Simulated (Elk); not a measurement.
Deep levels in PrRh

```
Pr Rh
1.0
     1.99022   -5.56207    0.00000
     1.99022    5.56207    0.00000
     0.00000    0.00000    4.20201
Pr Rh
2 2
Direct
  0.85911 0.14089 0.75000
  0.14089 0.85911 0.25000
  0.58419 0.41581 0.75000
  0.41581 0.58419 0.25000
```

Atom numbers follow the list: Pr1, Pr2, Rh3, Rh4.

Structure from Materials Project entry mp-999305 (possibly hypothetical), not relaxed further.

Semilocal functionals without a Hubbard term describe localised f shells poorly; where the shell is localised, the real material differs.

Runs of this kind can end on a higher state of the open shell or of the magnetic order, so this needn't be the ground state of the method.

Theory: Elk 11.2.3 with local patches, DFT, PBE, all-electron APW+lo, Dirac cores, scalar-relativistic bands.

Numerical set-up: a Γ-centred 8×8×7 k mesh, Fermi–Dirac smearing of 0.0272 eV, R·Kmax = 8 on the mean sphere radius, lmax = 10, spin-polarised from start moments Pr1 up, Pr2 up, ending with a cell moment of 3.91 μB; no run of a second program bears this one out, and levels, gaps and moments can depend on Elk's basis and start.

Levels are Kohn–Sham eigenvalues in eV below the Fermi level. Cores are solved by the Dirac equation on point nuclei, without Breit or QED terms; the bands are scalar-relativistic. These are initial-state values: measured binding energies are usually larger (except deep s levels of the heaviest atoms), while splittings and shifts carry over better.

Pr1 (sphere radius 2.64 bohr, 56.49 e inside): 1s 41778.9, 2s 6717.7, 2p1/2 6348.4, 2p3/2 5866.2, 3s 1449.55, 3p1/2 1292.59, 3p3/2 1197.07, 3d3/2 923.35, 3d5/2 902.77, 4s 287.70, 4p1/2 228.90, 4p3/2 208.23, 4d3/2 111.64, 4d5/2 107.99

Q: List the core levels of Rh3.

A: 1s 23022.4, 2s 3333.3, 2p1/2 3085.8, 2p3/2 2941.2, 3s 592.04, 3p1/2 495.20, 3p3/2 470.31, 3d3/2 298.92, 3d5/2 294.01.

Q: What are the spin–orbit splittings of the core shells of Rh3?

A: 2p 144.6 eV, 3p 24.9 eV, 3d 4.9 eV.

The Elk run behind this (4 atoms in its input) took 53 min of wall time on one thread (processor not recorded).
